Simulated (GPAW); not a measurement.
# MnO2 (P-3m1) in GPAW: equation of state with r2SCAN

Aim: the equation of state of MnO2 with r2SCAN.

Program: GPAW 26.7.0. These are calculated values, not measurements. Logs are shortened: lines on timing, memory, paths and dates and some standing lists are left out, and cuts for length are marked. The log counts tension as positive stress, the text compression.

## (1) The structure

The structure is trigonal, space group P-3m1 (No. 164). The conventional cell has a = 2.857 Å, b = 2.857 Å, c = 4.601 Å, α = 90.00°, β = 90.00°, γ = 120.00°. Mn (site symmetry -3m) has 6 O at 1.90 Å as nearest neighbours. Around O (site symmetry 3m) lie 3 Mn at 1.90 Å.

Measurements of this composition are mostly on another form, of space group No. 136.

## (2) Equation of state, r2SCAN, collinear spin, ferromagnetic start

Contents of run.py:

```python
from ase import Atoms
from ase.eos import EquationOfState
from ase.io import Trajectory
from ase.units import GPa
from ase.parallel import parprint
from gpaw import GPAW, PW

atoms = Atoms(['Mn', 'O', 'O'],
              cell=[[2.8565781804, 0.0, 0.0],
                    [-1.4282890902, 2.4738692722, 0.0],
                    [0.0, 0.0, 4.6013740589]],
              scaled_positions=[[0.0, 0.0, 0.5],
                                [0.3333333333, 0.6666666667, 0.70629257],
                                [0.6666666667, 0.3333333333, 0.29370743]],
              pbc=True)
atoms.set_initial_magnetic_moments([4.0, 0.0, 0.0])

traj = Trajectory('eos.traj', 'w')
volumes, energies = [], []
for x in [0.94, 0.96, 0.98, 1.0, 1.02, 1.04, 1.06]:
    a = atoms.copy()
    a.set_cell(atoms.cell * x**(1 / 3), scale_atoms=True)
    calc = GPAW(mode=PW(800),
                xc='MGGA_X_R2SCAN+MGGA_C_R2SCAN',
                kpts={'size': (7, 7, 4), 'gamma': True},
                occupations={'name': 'fermi-dirac', 'width': 0.05},
                nbands=26,
                convergence={'density': 1e-05, 'energy': 1e-05},
                maxiter=150,
                txt=f'eos-{x:.2f}.txt')
    a.calc = calc
    energies.append(a.get_potential_energy(force_consistent=True))
    volumes.append(a.get_volume())
    p = -a.get_stress()[:3].mean() / GPa
    calc.write(f'eos-{x:.2f}.gpw')
    traj.write(a)
    parprint(f'{x:.2f} {volumes[-1]:10.4f} A^3 {energies[-1]:14.6f} eV {p:9.3f} GPa', flush=True)

v0, e0, B = EquationOfState(volumes, energies, eos='birchmurnaghan').fit()
parprint(f'V0 = {v0:.4f} A^3, E0 = {e0:.6f} eV, B0 = {B / GPa:.2f} GPa')
```

Potentials or basis: GPAW PAW data sets (gpaw-data 1.2.1), pw.

On the command line:

```sh
OMP_NUM_THREADS=1 mpirun -n 4 gpaw python run.py
```

Log:

```text
__  _  _
 | _ |_)|_||  |
 |__||  | ||/\| - 26.7.0

Input parameters:
  mode=PW(ecut=800.0),
  convergence={'density': 1e-05, 'energy': 1e-05},
  kpts=MonkhorstPack(size=(7, 7, 4), gamma=True),
  maxiter=150,
  nbands=26,
  occupations=Occupations(name='fermi-dirac', width=0.05),
  xc=XC(name='MGGA_X_R2SCAN+MGGA_C_R2SCAN')

Diagonalizing LCAO Hamiltonian
Converting LCAO to pw mode

        O

       Mn
           O

Atoms  # Å, Bohr magnetons
|   | symbol |         x |        y |        z |    initial magnetic moments |
|---|--------|-----------|----------|----------|-----------------------------|
| 0 |     Mn |  0.000000 | 0.000000 | 2.253721 | ( 0.0000,  0.0000,  4.0000) |
| 1 |      O | -0.000000 | 1.615579 | 3.183573 | ( 0.0000,  0.0000,  0.0000) |
| 2 |      O |  1.399132 | 0.807789 | 1.323869 | ( 0.0000,  0.0000,  0.0000) |

Unit cell  # Å
| periodic |         x |        y |        z |  lengths |     angles |
|----------|-----------|----------|----------|----------|------------|
|      yes |  2.798264 | 0.000000 | 0.000000 | 2.798264 |  90.000000 |
|      yes | -1.399132 | 2.423368 | 0.000000 | 2.798264 |  90.000000 |
|      yes |  0.000000 | 0.000000 | 4.507442 | 4.507442 | 120.000000 |

Number of symmetries: 12
Symmetry operations  # r_c * U_cc + t_c -> r_c
|    | kind |            matrix            |
|----|------|------------------------------|
|  0 |  σ   |  1, 1, 0,  0,-1, 0,  0, 0, 1 |
|  1 |  S6  |  1, 1, 0, -1, 0, 0,  0, 0,-1 |
|  2 |  E   |  1, 0, 0,  0, 1, 0,  0, 0, 1 |
|  3 |  C2  |  1, 0, 0, -1,-1, 0,  0, 0,-1 |
|  4 |  C2  |  0, 1, 0,  1, 0, 0,  0, 0,-1 |
|  5 |  C3  |  0, 1, 0, -1,-1, 0,  0, 0, 1 |
|  6 |  S6  |  0,-1, 0,  1, 1, 0,  0, 0,-1 |
|  7 |  σ   |  0,-1, 0, -1, 0, 0,  0, 0, 1 |
|  8 |  σ   | -1, 0, 0,  1, 1, 0,  0, 0, 1 |
|  9 |  i   | -1, 0, 0,  0,-1, 0,  0, 0,-1 |
| 10 |  C3  | -1,-1, 0,  1, 0, 0,  0, 0, 1 |
| 11 |  C2  | -1,-1, 0,  0, 1, 0,  0, 0,-1 |

BZ-sampling:
  Number of BZ points: 196
  Number of IBZ points: 28

  Monkhorst-Pack size: [7, 7, 4]
  Monkhorst-Pack shift: [0.0, 0.0, 0.125]

K-points  # in reciprocal-cell coordinates
|     |                                coordinates |     weight |
|-----|--------------------------------------------|------------|
|   0 | (  0.00000000,   0.00000000,   0.00000000) | 0.00510204 |
|   1 | (  0.00000000,   0.00000000,   0.25000000) | 0.01020408 |
|   2 | (  0.00000000,   0.00000000,   0.50000000) | 0.00510204 |
|   3 | (  0.14285714,   0.00000000,  -0.25000000) | 0.03061224 |
|   4 | (  0.14285714,   0.00000000,   0.00000000) | 0.03061224 |
|   5 | (  0.14285714,   0.00000000,   0.25000000) | 0.03061224 |
|   6 | (  0.14285714,   0.00000000,   0.50000000) | 0.03061224 |
|   7 | (  0.28571429,  -0.14285714,   0.00000000) | 0.03061224 |
|   8 | (  0.28571429,  -0.14285714,   0.25000000) | 0.06122449 |
|   9 | (  0.28571429,  -0.14285714,   0.50000000) | 0.03061224 |
| ... |                                            |            |
|  27 | (  0.42857143,   0.42857143,   0.50000000) | 0.03061224 |

Plane wave coefficients: 1592
Cutoff: 800.0 eV

Spin-components: 2 (collinear spins)
Bands:           26
Projectors:      16
Spin-degeneracy: 1
Datatype:        complex128

Parallelization:
  kpt:    4
  domain: 1
  band:   1

Density:
  Valence electrons: 27.0
  Components: 2
  Grid points: [20 20 30]
  Charge: 0.0  # |e|

Potential:
  Grid points: [20 20 30]

species:
  Mn:
    name:    Manganese
    Z:       25.0
    valence: 15
    core:    10
    charge:  0.0  # [|e|]
    compensation charges:
      type: gauss
      rc: 0.38  # [Å]
      lmax: 2
    cutoffs:
      filter: 2.14  # [Å]
      core: 0.86  # [Å]
    projectors
    | kind |    occ | energy [eV] | rcut [Å] |
    |------|--------|-------------|----------|
    |   3s |  2.000 |     -85.859 |    1.275 |
    |   4s |  2.000 |      -5.106 |    1.275 |
    |   3p |  6.000 |     -54.597 |    1.281 |
    |   4p |  0.000 |      -1.371 |    1.281 |
    |   3d |  5.000 |      -6.771 |    1.138 |
    |    d |        |      20.441 |    1.138 |

    Using partial waves for Mn as LCAO basis

  O:
    name:    Oxygen
    Z:       8.0
    valence: 6
    core:    2
    charge:  0.0  # [|e|]
    compensation charges:
      type: gauss
      rc: 0.21  # [Å]
      lmax: 2
    cutoffs:
      filter: 1.17  # [Å]
      core: 0.83  # [Å]
    projectors
    | kind |    occ | energy [eV] | rcut [Å] |
    |------|--------|-------------|----------|
    |   2s |  2.000 |     -23.961 |    0.688 |
    |   2p |  4.000 |      -9.029 |    0.598 |
    |    s |        |       3.251 |    0.688 |
    |    p |        |      18.182 |    0.598 |
    |    d |        |       0.000 |    0.619 |

    Using partial waves for O as LCAO basis

Reference energy: -35595.792675  # eV

eigensolver:
  PPCG
  Converge bands: occupied
  niter=2

density mixing:
  MSR1-Mixer
  Pratt-step length: 0.05
  Maximum mixing coefficient: 0.75
  Old densities: 10
  SVD Regularization: 0.005
  Good broyden scale: 1.0
  Trust region scale: 1.0
  Backstep threshold: 4.0
  History deletion threshold: 6.0
  Fourier metric: weight=20.0, sigma=0.015

occupation numbers:
  Fermi-Dirac:
    width: 0.0500  # eV

poisson solver:
  ecut: 6400.0  # eV

xc functional:
  name: MGGA_X_R2SCAN+MGGA_C_R2SCAN with 2 nearest neighbor stencil

convergence criteria:
- Maximum integral of absolute [dens]ity change: 1e-05 electrons / valence electron
- Maximum [total energy] change in last 3 cyles: 1e-05 eV / valence electron
- Maximum integral of absolute [eigenst]ate change: 4e-08 eV^2 / valence electron
maximum number of iterations: 150

SCF iterations
|iter     | |      energy | eigst |  dens |  magmom |
|---------|-|-------------|-------|-------|---------|
|iter:   1| |  -43.170681 | +0.30 |       |  +4.0020|
|iter:   2| |  -33.613896 | -1.43 | -0.79 |  +3.9519|
|iter:   3| |  -32.341526 | -1.50 | -0.86 |  +3.6205|
|iter:   4| |  -32.553169 | -2.52 | -1.29 |  +3.4062|
|iter:   5| |  -32.729786 | -2.31 | -1.46 |  +3.0542|
|iter:   6| |  -32.752711 | -3.27 | -1.95 |  +2.9857|
|iter:   7| |  -32.759207 | -3.61 | -2.27 |  +2.9953|
|iter:   8| |  -32.759603 | -4.79 | -2.84 |  +3.0014|
|iter:   9| |  -32.759663 | -5.46 | -3.42 |  +3.0005|
|iter:  10| |  -32.759668c| -7.01 | -3.94 |  +3.0002|
|iter:  11| |  -32.759668c| -7.70c| -4.41 |  +3.0000|
|iter:  12| |  -32.759668c| -7.60c| -4.82 |  +3.0000|
|iter:  13| |  -32.759668c| -8.49c| -5.72c|  +3.0000|

Converged in 13 steps
Energy contributions relative to reference atoms: (reference = -35595.792675)

Energy contributions:
  Kinetic:          34.576378
  Coulomb:         -33.770374
  Zero:              0.418978
  External:          0.000000
  Xc:              -33.984650
  Entropy:          -0.000000
  Spinorbit:         0.000000
  ----------------------------
  Free energy:     -32.759668
  Extrapolated:    -32.759668

dipole moment: (-3.254378, -5.636749, 0.000001)  # |e|*Ang

Total magnetic moment: (0.000000, 0.000000, 2.999999)

Local magnetic moments
|        x |        y |        z |
|----------|----------|----------|
| 0.000000 | 0.000000 | 2.848155 |  # Mn   0
| 0.000000 | 0.000000 | 0.038782 |  # O    1
| 0.000000 | 0.000000 | 0.038782 |  # O    2

Fermi level: 5.113
Eigenvalues  # (at kpt = [0.000, 0.000, 0.000])
| band index |      eig [eV] | occ [0-1] |      eig [eV] | occ [0-1] |
|------------|---------------|-----------|---------------|-----------|
|          0 |       -80.547 |     1.000 |       -76.468 |     1.000 |
|        ... |               |           |               |           |
|          6 |        -2.688 |     1.000 |        -1.521 |     1.000 |
|          7 |        -2.137 |     1.000 |        -1.150 |     1.000 |
|          8 |        -2.129 |     1.000 |        -1.149 |     1.000 |
|          9 |         1.417 |     1.000 |         2.942 |     1.000 |
|         10 |         1.486 |     1.000 |         2.942 |     1.000 |
|         11 |         2.878 |     1.000 |         3.317 |     1.000 |
|         12 |         2.879 |     1.000 |         5.972 |     0.000 |
|         13 |         3.052 |     1.000 |         5.989 |     0.000 |
|         14 |         3.765 |     1.000 |         7.800 |     0.000 |
|         15 |         7.982 |     0.000 |         9.551 |     0.000 |
|         16 |         7.985 |     0.000 |         9.553 |     0.000 |
|         17 |        12.621 |     0.000 |        13.210 |     0.000 |
|         18 |        15.883 |     0.000 |        16.623 |     0.000 |
|         19 |        20.851 |     0.000 |        21.593 |     0.000 |
|         20 |        25.613 |     0.000 |        26.596 |     0.000 |
|        ... |               |           |               |           |
|         25 |        29.774 |     0.000 |        30.913 |     0.000 |

Gap: 1.705 eV
Transition (v -> c):
  (s=0, k=6, n=14, [0.14, 0.00, 0.50]) -> (s=1, k=2, n=12, [0.00, 0.00, 0.50])
Direct/indirect transitions are different
Direct gap: 1.762 eV
Transition at: (s=0->1, k=2, n=14, [0.00, 0.00, 0.50])

Stress tensor  # eV/Ang^3
|         x |         y |         z |
|-----------|-----------|-----------|
| -0.129046 |  0.000000 |  0.000000 |
|  0.000000 | -0.129046 | -0.000000 |
|  0.000000 | -0.000000 | -0.078840 |

# Writing to eos-0.94.gpw (mode='')
```

It took 9.2 min on 4 MPI ranks of Intel Xeon at 2.50GHz (Skylake/Cascade Lake), shared host; peak memory 0.56 GiB.

Results:

```yaml
Equilibrium_volume: "10.98 Å³/atom (rough: see the caveat)"
Bulk_modulus_at_fixed_shape_and_positions: 205 GPa (rough)
```

Energy against volume, from the lowest point:
```tsv
volume (Å³/atom)	energy (meV/atom)
10.189	41.42
10.405	20.81
10.622	7.55
10.839	0.80
11.056	0.00
11.273	4.45
11.489	13.58
```

Caveat: the k mesh is coarse (spacing up to 0.36 Å⁻¹), so the values aren't converged; the cell was scaled at fixed shape and fractional positions, which overstates the stiffness of a crystal with free parameters, most of all of layers and chains; the PAW data sets were made with another functional, which shifts forces and pressure a little.
